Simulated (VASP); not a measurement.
# HfO2 (Fm-3m) in VASP: single point with PBE0

Aim: the single point of HfO2 with PBE0.

All numbers are computed with VASP 6.6.1; they aren't measurements. Logs are shortened: lines on timing, memory, paths and dates and some standing lists are left out, and cuts for length are marked.

## (1) Starting point

Symmetry: Fm-3m, No. 225, cubic system. Conventional cell: a = 5.019 Å, b = 5.019 Å, c = 5.019 Å, α = 90.00°, β = 90.00°, γ = 90.00°. Hf (site symmetry m-3m) has 8 O at 2.17 Å as nearest neighbours. O (site symmetry -43m) has 4 Hf at 2.17 Å as nearest neighbours.

Measurements of this composition are mostly on another form, of space group No. 14.

## (2) Single point, PBE0

POSCAR

```
HfO2
1.0
    0.0000000000      2.5093900000      2.5093900000
    2.5093900000      0.0000000000      2.5093900000
    2.5093900000      2.5093900000      0.0000000000
Hf O
1 2
Direct
    0.0000000000      0.0000000000      0.0000000000
    0.7500000000      0.7500000000      0.7500000000
    0.2500000000      0.2500000000      0.2500000000
```

INCAR.step1

```
PREC = Accurate ; ENCUT = 520
EDIFF = 1E-5 ; ISMEAR = 0
SIGMA = 0.02 ; LREAL = F
LASPH = T ; NELM = 100
ALGO = Normal ; ISIF = 2
LWAVE = T ; LCHARG = F
NBANDS = 18 ; GGA = PE
```

INCAR.step2

```
PREC = Accurate ; ENCUT = 520
EDIFF = 1E-6 ; ISMEAR = 0
SIGMA = 0.02 ; LREAL = F
LASPH = T ; NELM = 100
ALGO = Normal ; ISIF = 2
LWAVE = F ; LCHARG = F
GGA = PE ; LHFCALC = T
AEXX = 0.25 ; PRECFOCK = Fast
HFRCUT = -1 ; NBANDS = 18
ISTART = 1
```

KPOINTS

```
Automatic mesh
0
Gamma
  6 6 6
```

Potentials or basis: VASP PAW PBE potentials, release 64 (Hf_pv, O).

The run is started by

```
> cat potpaw_PBE.64/Hf_pv/POTCAR potpaw_PBE.64/O/POTCAR > POTCAR
> cp INCAR.step1 INCAR
> mpirun -np 1 vasp_std > vasp.out
> cp INCAR.step2 INCAR
> mpirun -np 1 vasp_std > vasp.out
```

OUTCAR:

```text
PREC = Accurate
   ENCUT = 520
   EDIFF = 1E-6
   ISMEAR = 0
   LREAL = F
   LASPH = T
   NELM = 100
   ISIF = 2
   GGA = PE
   LHFCALC = T
   AEXX = 0.25
   PRECFOCK = Fast
   ISTART = 1

 ion  position               nearest neighbor table
   1  0.000  0.000  0.000-   2 2.17   2 2.17   2 2.17   2 2.17   3 2.17   3 2.17   3 2.17   3 2.17

   2  0.750  0.750  0.750-   1 2.17   1 2.17   1 2.17   1 2.17
   3  0.250  0.250  0.250-   1 2.17   1 2.17   1 2.17   1 2.17

  LATTYP: Found a face centered cubic cell.
 ALAT       =     5.0187800000

  Lattice vectors:

 A1 = (   0.0000000000,   2.5093900000,   2.5093900000)
 A2 = (   2.5093900000,   0.0000000000,   2.5093900000)
 A3 = (   2.5093900000,   2.5093900000,   0.0000000000)

Analysis of symmetry for initial positions (statically):
=====================================================================
 Subroutine PRICEL returns:
 Original cell was already a primitive cell.

 Routine SETGRP: Setting up the symmetry group for a
 face centered cubic supercell.

 Subroutine GETGRP returns: Found 48 space group operations
 (whereof 48 operations were pure point group operations)
 out of a pool of 48 trial point group operations.

The static configuration has the point symmetry O_h .

Analysis of symmetry for dynamics (positions and initial velocities):
=====================================================================
 Subroutine PRICEL returns:
 Original cell was already a primitive cell.

 Routine SETGRP: Setting up the symmetry group for a
 face centered cubic supercell.

 Subroutine GETGRP returns: Found 48 space group operations
 (whereof 48 operations were pure point group operations)
 out of a pool of 48 trial point group operations.

The dynamic configuration has the point symmetry O_h .

 Subroutine INISYM returns: Found 48 space group operations
 (whereof 48 operations are pure point group operations),
 and found     1 'primitive' translations

----------------------------------------------------------------------------------------

                                     Primitive cell

  volume of cell :      31.6034

  direct lattice vectors                    reciprocal lattice vectors
     0.000000000  2.509390000  2.509390000    -0.199251611  0.199251611  0.199251611
     2.509390000  0.000000000  2.509390000     0.199251611 -0.199251611  0.199251611
     2.509390000  2.509390000  0.000000000     0.199251611  0.199251611 -0.199251611

  length of vectors
     3.548813371  3.548813371  3.548813371     0.345113914  0.345113914  0.345113914

  position of ions in fractional coordinates (direct lattice)
     0.000000000  0.000000000  0.000000000
     0.750000000  0.750000000  0.750000000
     0.250000000  0.250000000  0.250000000

  ion indices of the primitive-cell ions
   primitive index   ion index
                 1           1
                 2           2
                 3           3

----------------------------------------------------------------------------------------

 KPOINTS: Automatic mesh

Automatic generation of k-mesh.
 Grid dimensions read from file:
 generate k-points for:    6    6    6

 Generating k-lattice:

  Cartesian coordinates                     Fractional coordinates (reciprocal lattice)
    -0.033208602  0.033208602  0.033208602     0.166666667  0.000000000  0.000000000
     0.033208602 -0.033208602  0.033208602     0.000000000  0.166666667  0.000000000
     0.033208602  0.033208602 -0.033208602     0.000000000  0.000000000  0.166666667

  Length of vectors
     0.057518986  0.057518986  0.057518986

  Shift w.r.t. Gamma in fractional coordinates (k-lattice)
     0.000000000  0.000000000  0.000000000

 Subroutine IBZKPT returns following result:
 ===========================================

 Found     16 irreducible k-points:

 Following reciprocal coordinates:
            Coordinates               Weight
  0.000000  0.000000  0.000000      1.000000
  0.166667  0.000000  0.000000      8.000000
  0.333333  0.000000  0.000000      8.000000
  0.500000  0.000000  0.000000      4.000000
  0.166667  0.166667  0.000000      6.000000
  0.333333  0.166667  0.000000     24.000000
[... 8 lines left out ...]
 -0.333333  0.333333  0.166667     24.000000
 -0.333333  0.500000  0.166667     12.000000
   k-points           NKPTS =     16   k-points in BZ     NKDIM =    216   number of bands    NBANDS=     18
   number of dos      NEDOS =    301   number of ions     NIONS =      3
   total plane-waves  NPLWV =  21952
   dimension x,y,z NGX =    28 NGY =   28 NGZ =   28
   dimension x,y,z NGXF=    56 NGYF=   56 NGZF=   56
   ions per type =               1   2
   NGX,Y,Z   is equivalent  to a cutoff of  13.12, 13.12, 13.12 a.u.
   NGXF,Y,Z  is equivalent  to a cutoff of  26.23, 26.23, 26.23 a.u.
 SYSTEM =  unknown system
   PREC   = accura    normal or accurate (medium, high low for compatibility)
   ISTART =      1    job   : 0-new  1-cont  2-samecut
   ICHARG =      0    charge: 1-file 2-atom 10-const
   ISPIN  =      1    spin polarized calculation?
   LNONCOLLINEAR =      F non collinear calculations
   LSORBIT =      F    spin-orbit coupling
   LASPH  =      T    aspherical Exc in radial PAW
   ENCUT  =  520.0 eV  38.22 Ry    6.18 a.u.   6.60  6.60  6.60*2*pi/ulx,y,z
   NELM   =    100;   NELMIN=  2; NELMDL=  0     # of ELM steps
   EDIFF  = 0.1E-05   stopping-criterion for ELM
   LREAL  =      F    real-space projection
   EDIFFG = 0.1E-04   stopping-criterion for IOM
   NSW    =      0    number of steps for IOM
   IBRION =     -1    ionic relax: 0-MD 1-quasi-New 2-CG
   NFREE  =      0    steps in history (QN), initial steepest desc. (CG)
   ISIF   =      2    stress and relaxation
   ISYM   =      3    0-nonsym 1-usesym 2-fastsym
   POTIM  = 0.5000    time-step for ionic-motion
   TEBEG  =    0.0;   TEEND  =   0.0 temperature during run
   PSTRESS=    0.0 pullay stress
   NELECT =      22.0000    total number of electrons
   NUPDOWN=      -1.0000    fix difference up-down
   EMIN   =  10.00;   EMAX   =-10.00  energy-range for DOS
   EFERMI =   0.00;   METHOD = LEGACY
   ISMEAR =     0;   SIGMA  =   0.02  broadening in eV -4-tet -1-fermi 0-gaus
   EFERMI_NEDOS =   21; number of points for ismear=-14 and -15
   IALGO  =     38    algorithm
   IMIX   =      1    mixing-type and parameters
     AMIX     =   0.40;   BMIX     =  1.00
     AMIX_MAG =   1.60;   BMIX_MAG =  1.00
  volume/ion in A,a.u.               =      10.53        71.09
  Fermi-wavevector in a.u.,A,eV,Ry     =   1.450900  2.741804 28.641782  2.105112
  Thomas-Fermi vector in A             =   2.568459
   LORBIT       =      0    0 simple, 1 ext, 2 COOP (PROOUT), +10 PAW based schemes
   GGA     = PE    functional components
   LHFCALC =     T    Hartree Fock is set to
   PRECFOCK=fast      Normal, Fast or Accurate (Low or Medium for compatibility)
   ENCUT4O =  -1.0   cutoff for four orbital integrals eV
   NKREDX  =     1    reduce k-point grid by
   NKREDY  =     1    reduce k-point grid by
   NKREDZ  =     1    reduce k-point grid by
   AEXX    =    0.2500 exact exchange contribution
   HFSCREEN=    0.0000 screening length (either q_TF or 0.3 A-1)
   HFSCREENC=   0.0000 screening length for correlation (either q_TF or 0.3 A-1)
   ENCUTFOCK=  -1.0 apply spherical cutoff to Coloumb kernel
   IVDW    =     0    specifies the selected vdW correction
   LEPSILON=     F    determine dielectric tensor
   LRPA    =     F    only Hartree local field effects (RPA)
 non-spin polarized calculation
 Gauss-broadening in eV      SIGMA  =   0.02
  energy-cutoff  :      520.00
  volume of cell :       31.60
 maximum number of plane-waves:       869
 NGX is ok and might be reduce to    28
  NGX = 16; NGY = 16; NGZ = 16

 number of electron      21.9999997 magnetization

 Free energy of the ion-electron system (eV)
  ---------------------------------------------------
  ext. energy  EPLUGINS =         0.00000000
  ---------------------------------------------------
  free energy    TOTEN  =       -38.39773227 eV

  energy without entropy =      -38.39773227  energy(sigma->0) =      -38.39773227

 E-fermi :   3.2685     XC(G=0):  -9.4239

 val. band max:        3.1137685893   @ k =   0.5000   0.5000   0.0000
 cond. band min:       9.3011976915   @ k =   0.5000   0.5000   0.0000
 fundamental gap:      6.1874291023
 Fermi energy:         3.2684830843

 k-point     1 :       0.0000    0.0000    0.0000
  band No.  band energies     occupation
      1     -27.9621      2.00000
      2     -27.9621      2.00000
      3     -27.9621      2.00000
      4     -17.5727      2.00000
      5     -14.2032      2.00000
      6      -2.9079      2.00000
[... 10 lines left out ...]
     17      16.6902      0.00000
     18      20.0567      0.00000

 k-point     2 :       0.1667    0.0000    0.0000
  band No.  band energies     occupation
      1     -28.1231      2.00000
      2     -27.9798      2.00000
      3     -27.9798      2.00000
      4     -17.1524      2.00000
      5     -14.5204      2.00000
      6      -2.6149      2.00000
[... 10 lines left out ...]
     17      16.1636      0.00000
     18      19.4477      0.00000

 k-point     3 :       0.3333    0.0000    0.0000
  band No.  band energies     occupation
      1     -28.4208      2.00000
      2     -28.0148      2.00000
      3     -28.0148      2.00000
      4     -16.4187      2.00000
      5     -14.9147      2.00000
      6      -2.0134      2.00000
[... 10 lines left out ...]
     17      15.5822      0.00000
     18      18.3734      0.00000

 k-point     4 :       0.5000    0.0000    0.0000
  band No.  band energies     occupation
      1     -28.5593      2.00000
      2     -28.0322      2.00000
      3     -28.0322      2.00000
      4     -16.2272      2.00000
      5     -14.8714      2.00000
      6      -1.7228      2.00000
[... 207 lines left out ...]
      4     -15.6898      2.00000
      5     -15.3058      2.00000
      6      -2.4168      2.00000
[... 10 lines left out ...]
     17      16.9485      0.00000
     18      19.7165      0.00000

 k-point    15 :      -0.3333    0.3333    0.1667
  band No.  band energies     occupation
      1     -28.4302      2.00000
      2     -28.2886      2.00000
      3     -28.0973      2.00000
      4     -15.5647      2.00000
      5     -15.2244      2.00000
      6      -2.3953      2.00000
[... 10 lines left out ...]
     17      17.6984      0.00000
     18      19.7139      0.00000

 k-point    16 :      -0.3333    0.5000    0.1667
  band No.  band energies     occupation
      1     -28.4833      2.00000
      2     -28.2536      2.00000
      3     -28.1352      2.00000
      4     -15.4993      2.00000
      5     -15.1816      2.00000
      6      -3.4150      2.00000
[... 10 lines left out ...]
     17      18.9983      0.00000
     18      19.7081      0.00000

------------------------ aborting loop because EDIFF is reached ----------------------------------------

  FORCE on cell =-STRESS in cart. coord.  units (eV):
  Direction    XX          YY          ZZ          XY          YZ          ZX
  --------------------------------------------------------------------------------------
  -------------------------------------------------------------------------------------
  Total        0.2386421      0.2386421      0.2386421     -0.0000000     -0.0000000      0.0000000
  in kB       12.0982690     12.0982690     12.0982690     -0.0000000     -0.0000000      0.0000000
  external PRESSURE =      12.0982690 kB  Pullay stress =       0.0000000 kB

 VOLUME and BASIS-vectors are now :
 -----------------------------------------------------------------------------
  energy-cutoff  :      520.00
  volume of cell :       31.60
      direct lattice vectors                 reciprocal lattice vectors
     0.000000000  2.509390000  2.509390000    -0.199251611  0.199251611  0.199251611
     2.509390000  0.000000000  2.509390000     0.199251611 -0.199251611  0.199251611
     2.509390000  2.509390000  0.000000000     0.199251611  0.199251611 -0.199251611

 POSITION                                       TOTAL-FORCE (eV/Angst)
 -----------------------------------------------------------------------------------
      0.00000      0.00000      0.00000        -0.000000      0.000000      0.000000
      3.76408      3.76408      3.76408         0.000000      0.000000      0.000000
      1.25469      1.25469      1.25469        -0.000000     -0.000000     -0.000000
 -----------------------------------------------------------------------------------
    total drift:                               -0.000000      0.000000     -0.000000

  FREE ENERGIE OF THE ION-ELECTRON SYSTEM (eV)
  ---------------------------------------------------
  free  energy   TOTEN  =       -38.3977322702 eV

  energy  without entropy=      -38.3977322702  energy(sigma->0) =      -38.39773227
```

It took 14 min on 1 thread of AMD EPYC 9R45 (Zen 5), shared host; peak memory 0.15 GiB.

What came out:

* Free energy: -38.3977 eV
* Pressure: 1.2 GPa
* Band gap on the k mesh: 6.19 eV, direct

Levels at points of the mesh, in eV from the valence-band top:
```
           k point  band 8  band 9  band 10  band 11  band 12  band 13  band 14  band 15
(0.00, 0.00, 0.00)   -6.02   -0.69    -0.69    -0.69     6.30     6.30     8.39    13.58
(0.50, 0.00, 0.00)   -3.38   -3.05    -2.07    -2.07     7.13     7.13     9.75    11.54
(0.50, 0.50, 0.00)   -3.88   -1.72    -1.72     0.00     6.19     8.21     9.36    10.96
```

Caveat: the PAW data sets were made with another functional, which shifts forces and pressure a little; spin-orbit coupling is left out, which moves the levels of the heavy elements.
